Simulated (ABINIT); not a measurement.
# MoPt2 (Immm) in ABINIT: relaxation of cell and atoms with LDA

Aim: the relaxation of cell and atoms of MoPt2 with LDA.

Everything below comes from runs of ABINIT 10.8.3 (patched build). Logs are shortened: lines on timing, memory, paths and dates and some standing lists are left out, and cuts for length are marked. The log counts tension as positive stress, the text compression.

## (1) The crystal as given

Symmetry: Immm, No. 71, orthorhombic system. Conventional cell: a = 2.748 Å, b = 3.915 Å, c = 8.238 Å, α = 90.00°, β = 90.00°, γ = 90.00°. Around Pt (site symmetry mm2) lie 3 Pt at 2.42 to 2.75 Å and 4 Mo at 2.68 Å. Mo (site symmetry mmm) is surrounded by 10 Pt at 2.68 to 2.91 Å and 2 Mo at 2.75 Å.

## (2) Relaxation of cell and atoms, LDA

Contents of run.abi:

```
# Pseudopotentials
pp_dirpath "./"
pseudos "Pt.LDA_PW-JTH.xml, Mo.LDA_PW-JTH.xml"

# Structure
acell 9.0007009105 9.0007009105 9.0007009105
rprim
    -0.2884757222     0.4109834252     0.8647973069
     0.2884757222    -0.4109834252     0.8647973069
     0.2884757222     0.4109834252    -0.8647973069
ntypat 2
znucl 78 42
natom 3
typat 1 1 2
xred
     0.3530000000     0.3530000000     0.0000000000
     0.6470000000     0.6470000000     0.0000000000
     0.0000000000     0.0000000000     0.0000000000
chkprim 0
chksymtnons 0
tolsym 1.0e-6

# Plane-wave basis
ecut 16.0
pawecutdg 32.0
pawovlp -1

# k points
kptopt 1
ngkpt 10 10 10
nshiftk 1
shiftk 0.0 0.0 0.0

# Exchange and correlation
ixc 7

# Bands and occupations
nband 21
occopt 3
tsmear 0.05 eV

# SCF cycle
nstep 100
tolvrs 1.0e-9

# Output
iomode 3
prtwf 0
prtden 0
prteig 0
prtebands 0
enunit 2

# Relaxation
ionmov 2
ntime 60
tolmxf 0.0002
optcell 2
dilatmx 1.08
ecutsm 0.5
```

Potentials or basis: JTH PAW LDA v2.0.

Run with:

```console
> mpirun --bind-to none -np 4 abinit run.abi > log 2>&1
```

run.abo:

```text
.Version 10.8.3 of ABINIT
 Symmetries : space group Im m m (# 71); Bravais oI (body-center ortho.)
================================================================================
 Values of the parameters that define the memory need of the present run
     intxc =       0    ionmov =       2      iscf =      17    lmnmax =      18
     lnmax =       6     mgfft =      36  mpssoang =       3    mqgrid =    3001
     natom =       3  nloc_mem =       2    nspden =       1   nspinor =       1
    nsppol =       1      nsym =       8    n1xccc =       1    ntypat =       2
    occopt =       3   xclevel =       1
       mpw =        1165          nfft =       46656          nkpt =         171
Pmy_natom=         1
 PAW method is used; the additional fine FFT grid is defined by:
   mgfftf=        50    nfftf =    125000
================================================================================
================================================================================

--------------------------------------------------------------------------------
------------- Echo of variables that govern the present computation ------------
--------------------------------------------------------------------------------
 -outvars: echo values of preprocessed input variables --------
            acell      9.0007009105E+00  9.0007009105E+00  9.0007009105E+00 Bohr
              amu      1.95080000E+02  9.59400000E+01
          chkprim           0
      chksymtnons           0
          dilatmx      1.08000000E+00
             ecut      1.60000000E+01 Hartree
           ecutsm      5.00000000E-01 Hartree
           enunit           2
           ionmov           2
                       outvar_i_n : Printing only first  50 k-points.
              ixc           7
                       outvar_i_n : Printing only first  50 k-points.
         kptrlatt       10    0    0      0   10    0      0    0   10
          kptrlen      5.19296739E+01
            natom           3
            nband          21
            ngfft          36      36      36
          ngfftdg          50      50      50
             nkpt         171
            nstep         100
             nsym           8
            ntime          60
           ntypat           2
                       prtocc : prtvol=0, do not print more k-points.
           occopt           3
          optcell           2
        pawecutdg      3.20000000E+01 Hartree
          pawovlp     -1.0000000000E+00
           prtden           0
        prtebands           0
           prteig           0
            prtwf           0
            rprim     -2.8847572220E-01  4.1098342520E-01  8.6479730690E-01
                       2.8847572220E-01 -4.1098342520E-01  8.6479730690E-01
                       2.8847572220E-01  4.1098342520E-01 -8.6479730690E-01
          spgroup          71
           tolmxf      2.00000000E-04
           tolsym      1.00000000E-06
           tolvrs      1.00000000E-09
           tsmear      1.83746611E-03 Hartree
            typat      1  1  2
           useylm           1
                       outvars : Printing only first  50 k-points.
           xangst     -1.2456905408E-17 -5.3371138630E-17  2.9080139981E+00
                      -1.1669281209E-17 -9.8501720362E-17  5.3299859966E+00
                       0.0000000000E+00  0.0000000000E+00  0.0000000000E+00
            xcart     -2.3540139598E-17 -1.0085683504E-16  5.4953500268E+00
                      -2.2051745571E-17 -1.8614127441E-16  1.0072213788E+01
                       0.0000000000E+00  0.0000000000E+00  0.0000000000E+00
             xred      3.5300000000E-01  3.5300000000E-01 -6.8846599180E-18
                       6.4700000000E-01  6.4700000000E-01 -1.0674427878E-17
                       0.0000000000E+00  0.0000000000E+00  0.0000000000E+00
            znucl       78.00000   42.00000

================================================================================

 chkinp: Checking input parameters for consistency.

================================================================================
== DATASET  1 ==================================================================

--- !DatasetInfo
iteration_state: {dtset: 1, }
dimensions: {natom: 3, nkpt: 171, mband: 21, nsppol: 1, nspinor: 1, nspden: 1, mpw: 1165, }
cutoff_energies: {ecut:  16.0, pawecutdg:  32.0, }
electrons: {nelect:   3.40000000E+01, charge:   0.00000000E+00, occopt:   3.00000000E+00, tsmear:   1.83746611E-03, }
meta: {optdriver: 0, ionmov: 2, optcell: 2, iscf: 17, paral_kgb: 0, }
...

 Exchange-correlation functional for the present dataset will be:
  LDA: Perdew-Wang 92 LSD fit to Ceperley-Alder data - ixc=7
  J.P.Perdew and Y.Wang, PRB 45, 13244 (1992)

 Real(R)+Recip(G) space primitive vectors, cartesian coordinates (Bohr,Bohr^-1):
 R(1)= -2.5964837  3.6991389  7.7837819  G(1)=  0.0000000  0.1351666  0.0642361
 R(2)=  2.5964837 -3.6991389  7.7837819  G(2)=  0.1925681  0.0000000  0.0642361
 R(3)=  2.5964837  3.6991389 -7.7837819  G(3)=  0.1925681  0.1351666  0.0000000
 Unit cell volume ucvol=  2.9904524E+02 bohr^3
 Angles (23,13,12)=  1.46466557E+02  1.31466746E+02  6.02808632E+01 degrees

 Coarse grid specifications (used for wave-functions):

 getcut: wavevector=  0.0000  0.0000  0.0000  ngfft=  36  36  36
         ecut(hartree)=     18.662   => boxcut(ratio)=   2.05677

[... 26 lines left out ...]

=== [ionmov= 2] Broyden-Fletcher-Goldfarb-Shanno method (forces)
================================================================================

--- Iteration: ( 1/60) Internal Cycle: (1/1)
--------------------------------------------------------------------------------

---SELF-CONSISTENT-FIELD CONVERGENCE--------------------------------------------
[... 974 lines left out ...]
 Difference of energy with previous step (new-old):
           Absolute (Ha)=-2.66398E-06
           Relative     =-2.15741E-08

--- Iteration: (10/60) Internal Cycle: (1/1)
--------------------------------------------------------------------------------

---SELF-CONSISTENT-FIELD CONVERGENCE--------------------------------------------

--- !BeginCycle
iteration_state: {dtset: 1, itime: 10, icycle: 1, }
solver: {iscf: 17, nstep: 100, nline: 4, wfoptalg: 10, }
tolerances: {tolvrs: 1.00E-09, }
...
[... 91 lines left out ...]
 Difference of energy with previous step (new-old):
           Absolute (Ha)=-8.15248E-07
           Relative     =-6.60225E-09

--- Iteration: (11/60) Internal Cycle: (1/1)
--------------------------------------------------------------------------------

---SELF-CONSISTENT-FIELD CONVERGENCE--------------------------------------------

--- !BeginCycle
iteration_state: {dtset: 1, itime: 11, icycle: 1, }
solver: {iscf: 17, nstep: 100, nline: 4, wfoptalg: 10, }
tolerances: {tolvrs: 1.00E-09, }
...
[... 91 lines left out ...]
 Difference of energy with previous step (new-old):
           Absolute (Ha)=-8.61303E-08
           Relative     =-6.97522E-10

 At Broyd/MD step  11, gradients are converged :
  max grad (force/stress) = 5.5049E-05 < tolmxf= 2.0000E-04 ha/bohr (free atoms)

================================================================================

 ----iterations are completed or convergence reached----

 Mean square residual over all n,k,spin=   51.745E-11; max=  17.290E-07
 reduced coordinates (array xred) for    3 atoms
       0.336749168183      0.336749168183     -0.000000000000
       0.663250831817      0.663250831817     -0.000000000000
      -0.000000000000     -0.000000000000     -0.000000000000
 rms dE/dt=  1.2993E-04; max dE/dt=  1.5913E-04; dE/dt below (all hartree)
    1       0.000159132526      0.000159132526     -0.000159132526
    2      -0.000159132526     -0.000159132526      0.000159132526
    3       0.000000000000      0.000000000000      0.000000000000

 cartesian coordinates (angstrom) at end:
    1      0.00000000000000     0.00000000000000     2.76929245551575
    2      0.00000000000000     0.00000000000000     5.45431347188669
    3     -0.00000000000000     0.00000000000000    -0.00000000000000

 cartesian forces (hartree/bohr) at end:
    1     -0.00000000000000    -0.00000000000000    -0.00002047989826
    2     -0.00000000000000     0.00000000000000     0.00002047989826
    3      0.00000000000000     0.00000000000000    -0.00000000000000
 frms,max,avg= 9.6543166E-06 2.0479898E-05   0.000E+00  0.000E+00  0.000E+00 h/b

 cartesian forces (eV/Angstrom) at end:
    1     -0.00000000000000    -0.00000000000000    -0.00105311871096
    2     -0.00000000000000     0.00000000000000     0.00105311871096
    3      0.00000000000000     0.00000000000000    -0.00000000000000
 frms,max,avg= 4.9644492E-04 1.0531187E-03   0.000E+00  0.000E+00  0.000E+00 e/A
 length scales=  8.981565018918  8.981565018918  8.981565018918 bohr
              =  4.752839523031  4.752839523031  4.752839523031 angstroms
 Fermi (or HOMO) energy (hartree) =   0.43079   Average Vxc (hartree)=  -0.47156
 Eigenvalues (hartree) for nkpt= 171  k points:
 kpt#   1, nband= 21, wtk=  0.00100, kpt=  0.0000  0.0000  0.0000 (reduced coord)
  -1.82358   -0.87545   -0.87316   -0.85208    0.06011    0.19284    0.22392    0.24236
   0.24970    0.27038    0.28373    0.29191    0.32050    0.34316    0.35150    0.35341
   0.38819    0.40149    0.46818    0.50596    0.58922
      occupation numbers for kpt#   1
   2.00000    2.00000    2.00000    2.00000    2.00000    2.00000    2.00000    2.00000
   2.00000    2.00000    2.00000    2.00000    2.00000    2.00000    2.00000    2.00000
   2.00000    2.00000    0.00000    0.00000    0.00000
 prteigrs : prtvol=0 or 1, do not print more k-points.

 Fermi (or HOMO) energy (eV) =  11.72234   Average Vxc (eV)= -12.83174
 Eigenvalues (   eV  ) for nkpt= 171  k points:
 kpt#   1, nband= 21, wtk=  0.00100, kpt=  0.0000  0.0000  0.0000 (reduced coord)
 -49.62207  -23.82215  -23.75989  -23.18626    1.63564    5.24747    6.09311    6.59494
   6.79482    7.35753    7.72073    7.94328    8.72134    9.33794    9.56482    9.61688
  10.56332   10.92513   12.73994   13.76786   16.03344
 prteigrs : prtvol=0 or 1, do not print more k-points.

--- !EnergyTerms
iteration_state     : {dtset: 1, itime: 11, icycle: 1, }
comment             : Components of total free energy in Hartree
kinetic             :  2.54931716356479E+01
hartree             :  1.48616790528636E+01
xc                  : -9.69926887551908E+00
Ewald energy        : -1.21879854484338E+02
psp_core            :  1.01543189724447E+01
local_psp           : -5.59250450440823E+01
PAW spherical_terms :  1.35151184278451E+01
internal            : -1.23479880315138E+02
'-kT*entropy'       : -4.84935190151476E-04
total_energy        : -1.23480365250329E+02
total_energy_eV     : -3.36007191262150E+03
...

--- !EnergyTermsDC
iteration_state     : {dtset: 1, itime: 11, icycle: 1, }
comment             : '"Double-counting" decomposition of free energy'
band_energy         : -1.52181003445506E+00
Ewald energy        : -1.21879854484338E+02
psp_core            :  1.01543189724447E+01
xc_dc               : -1.27114463844431E+01
PAW spherical_terms :  2.47893866645555E+00
internal            : -1.23479853264336E+02
'-kT*entropy'       : -4.84935190151476E-04
total_energy_dc     : -1.23480338199526E+02
total_energy_dc_eV  : -3.36007117653167E+03
...

--- !EnergyTermsWithPAWCore
iteration_state     : {dtset: 1, itime: 11, icycle: 1, }
comment             : 'Components of total free energy, including PAW core contributions'
Total energy        : -4.08519406612923E+04
Total energy DC     : -4.08519406342415E+04
Total energy (eV)   : -1.11163793623232E+06
Total energy DC (eV): -1.11163793549623E+06
...

 rms coord change=  1.0834E-02   atom, delta coord (reduced):
     1       -0.016250831817     -0.016250831817      0.000000000000
     2        0.016250831817      0.016250831817     -0.000000000000
     3       -0.000000000000     -0.000000000000     -0.000000000000

 Cartesian components of stress tensor (hartree/bohr^3)
  sigma(1 1)= -5.50493238E-07  sigma(3 2)=  0.00000000E+00
  sigma(2 2)= -3.88669193E-07  sigma(3 1)=  0.00000000E+00
  sigma(3 3)= -4.25560896E-07  sigma(2 1)=  0.00000000E+00

-Cartesian components of stress tensor (GPa)         [Pressure=  1.3384E-02 GPa]
- sigma(1 1)= -1.61960702E-02  sigma(3 2)=  0.00000000E+00
- sigma(2 2)= -1.14350425E-02  sigma(3 1)=  0.00000000E+00
- sigma(3 3)= -1.25204338E-02  sigma(2 1)=  0.00000000E+00

== END DATASET(S) ==============================================================
================================================================================

 -outvars: echo values of variables after computation  --------
            acell      8.9815650189E+00  8.9815650189E+00  8.9815650189E+00 Bohr
           etotal     -1.2348033820E+02
            fcart     -4.7344818011E-22 -4.2232255392E-21 -2.0479898260E-05
                      -3.5337962826E-21  2.9990301330E-21  2.0479898260E-05
                       4.0072444627E-21  1.2241954061E-21 -5.4146201981E-31
            rprim     -2.8766291418E-01  4.1086227582E-01  8.6512556205E-01
                       2.8766291418E-01 -4.1086227582E-01  8.6512556205E-01
                       2.8766291418E-01  4.1086227582E-01 -8.6512556205E-01
           strten     -5.5049323794E-07 -3.8866919302E-07 -4.2556089581E-07
                       0.0000000000E+00  0.0000000000E+00  0.0000000000E+00
           xangst      2.3281405052E-17  3.3752519824E-17  2.7692924555E+00
                       3.5169361738E-17  3.0183027153E-17  5.4543134719E+00
                      -8.5289912562E-18  4.9055948588E-19 -2.1755294119E-18
             xred      3.3674916818E-01  3.3674916818E-01 -4.4039140900E-18
                       6.6325083182E-01  6.6325083182E-01 -1.3705658297E-17
                      -1.3894035143E-19 -3.3836565776E-18 -2.9935031395E-18
 Calculation completed.
```

It took 9.4 min on 4 MPI ranks of Arm Neoverse V2, shared host; peak memory 0.52 GiB.

What came out:

```
Free energy                            : -3360.0712 eV
Relaxed volume                         : 14.64 Å³/atom
Relaxed cell                           : a = 4.753 Å, b = 4.753 Å, c = 4.753 Å, α = 146.56°, β = 131.48°, γ = 60.21°
Space group after relaxing (to 0.05 Å) : Immm (No. 71)
Energy gained by relaxing              : 191.8 meV/atom
Ionic steps                            : 11
Pressure after relaxing                : 0.0 GPa
Band gap on the k mesh                 : none (metal or under the smearing width)
```

Step by step:
| step | energy change (eV) | largest force (eV/Å) | pressure (GPa) | volume (Å³) |
| --- | --- | --- | --- | --- |
| 1 | 0.0000 | 4.8999 | 6.68 | 44.31 |
| 2 | -0.3871 | 1.9154 | -5.23 | 45.22 |
| 3 | -0.5084 | 0.9590 | -1.68 | 44.37 |
| 4 | -0.5590 | 0.1629 | 1.11 | 43.81 |
| 5 | -0.5698 | 0.0537 | 0.61 | 43.84 |
| 6 | -0.5743 | 0.0797 | -0.22 | 43.94 |
| 7 | -0.5751 | 0.0286 | -0.24 | 43.95 |
| 8 | -0.5754 | 0.0105 | -0.05 | 43.92 |
| 9 | -0.5754 | 0.0147 | 0.04 | 43.91 |
| 10 | -0.5755 | 0.0063 | 0.04 | 43.91 |
| 11 | -0.5755 | 0.0011 | 0.01 | 43.91 |

Final structure:
```
CELL_PARAMETERS angstrom
-1.36722 1.95276 4.11180
1.36722 -1.95276 4.11180
1.36722 1.95276 -4.11180
ATOMIC_POSITIONS crystal
Pt 0.33675 0.33675 0.00000
Pt 0.66325 0.66325 0.00000
Mo 0.00000 0.00000 0.00000
```

Caveat: the atomic spheres overlap. Zero-point motion and thermal expansion aren't in these numbers.
